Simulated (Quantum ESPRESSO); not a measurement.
**VClO under changes of volume**

One of the cells (16.445 Å³/atom); the others are scaled copies at fixed shape and fractional positions:

```xyz
6
Lattice="3.3000 0.0000 0.0000 0.0000 3.7800 0.0000 0.0000 0.0000 7.9100" Properties=species:S:1:pos:R:3 pbc="T T T"
V     1.6500    0.0000    7.0019
V     0.0000    1.8900    0.9081
Cl    0.0000    0.0000    5.3163
Cl    1.6500    1.8900    2.5937
O     0.0000    0.0000    0.3623
O     1.6500    1.8900    7.5477
```

```yaml
Program: Quantum ESPRESSO 7.5
Functional: PBEsol
Potentials_or_basis: GBRV 1.5 PBEsol
Cutoff: 612 eV
Density_cutoff: 4898 eV
k_mesh: 8 × 7 × 4
Occupations: fermi-dirac, width 0.05 eV
Spin: collinear spin, ferromagnetic start
Starting_moments: "[2.0, 2.0, 0.0, 0.0, 0.0, 0.0] μB"
```

```tsv
volume (Å³/atom)	energy over the lowest point (meV/atom)	pressure (GPa)
15.458	8.53	4.8
15.787	?	?
16.116	0.00	-0.5
16.445	3.37	-2.8
16.774	11.13	-4.8
17.103	22.83	-6.6
17.432	38.03	-8.2
```

Q: What does the run at 15.787 Å³/atom give?

A: Energy over the lowest point 1.53 meV/atom; pressure 2.0 GPa.

Worked out: A Birch-Murnaghan fit of order 3 (a polynomial in V^(-2/3)) to the other rows has its minimum at 16.05 Å³/atom with B0 = V·E''(V) = 119 GPa and B' = 4.4 at fixed shape and positions, which overstates the stiffness. It gives 1.52 meV/atom at 15.787 Å³/atom, against the run's 1.53, and -dE/dV = 2.0 GPa, against 2.0.

Energies are extrapolated to zero smearing.

Run times: 7 timed runs behind this (PBEsol single point; inputs of 6 atoms) took 2.8 to 3.3 min of wall time each (median 3 min), on 2 MPI ranks of Arm Neoverse V1. Launch command: `OMP_NUM_THREADS=1 mpirun -n 2 pw.x -nk 2 -in pw.in > pw.out`. The hosts were shared with other jobs.
